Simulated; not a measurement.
All numbers below come from an electronic-structure code, DFT PBE, scalar-relativistic, plane waves, PAW. All cells share a 420 eV cutoff and Γ-centred k meshes spaced at most about 0.3 Å⁻¹ (about 0.25 or finer for metals, 2π included). No spin polarisation in the final relaxations.

All energies are static (0 K, no zero-point motion). Lower structures may exist.

**Question.** Which of these relaxed structures of BW2 is the lowest in energy?
1.

```
CELL_PARAMETERS angstrom
-2.78976 2.78976 2.39557
2.78976 -2.78976 2.39557
2.78976 2.78976 -2.39557
ATOMIC_POSITIONS crystal
B 0.25000 0.25000 0.00000
B 0.75000 0.75000 0.00000
W 0.67013 0.17013 0.84026
W 0.17013 0.32987 0.50000
W 0.32987 0.82987 0.15974
W 0.82987 0.67013 0.50000
```

2.

```
CELL_PARAMETERS angstrom
3.16489 0.00000 0.00000
0.00000 3.16489 0.00000
0.00000 0.00000 7.85791
ATOMIC_POSITIONS crystal
B 0.00000 0.50000 0.86592
B 0.50000 0.00000 0.13408
W 0.00000 0.50000 0.58915
W 0.50000 0.00000 0.41085
W 0.00000 0.50000 0.14263
W 0.50000 0.00000 0.85737
```

3.

```
CELL_PARAMETERS angstrom
5.75817 0.00000 0.00000
-2.87909 4.98672 0.00000
0.00000 0.00000 2.97908
ATOMIC_POSITIONS crystal
B 0.33333 0.66667 0.00000
B 0.66667 0.33333 0.00000
W 0.50000 0.00000 0.50000
W 0.00000 0.50000 0.50000
W 0.50000 0.50000 0.50000
W 0.00000 0.00000 0.50000
```

**Answer.** 1. It has space group I4/mcm (No. 140); the next, 2, with space group P4/nmm (No. 129), lies 243 meV/atom higher. Counting B atoms around W (those within 1.25 times the shortest such distance or 1.15 times the sum of covalent radii; a slash parts the counts of unlike sites), the lowest has W 4 and the next has W 1/5.

These runs have no spin–orbit coupling, which can matter for W. The I4/mcm cell at 12.4 Å³/atom was relaxed from a cell as deposited in COD. Cells relaxed within their symmetry can be saddle points. Some candidate types were left out of the draw beforehand, so a known form may be missing.

Run times: 3 of the runs behind this (PBE cell relaxation; inputs of 6 atoms) took 3.2 to 6.9 min of wall time each, on one thread of Intel Xeon at 2.5 GHz (Skylake/Cascade Lake). Launch command: `dft run input.yaml --threads 1 --pin off --max-ram 2560MiB --backend cpu --events-out ev --progress --plain --runs-dir out`. The hosts were shared, and the program was a development build.
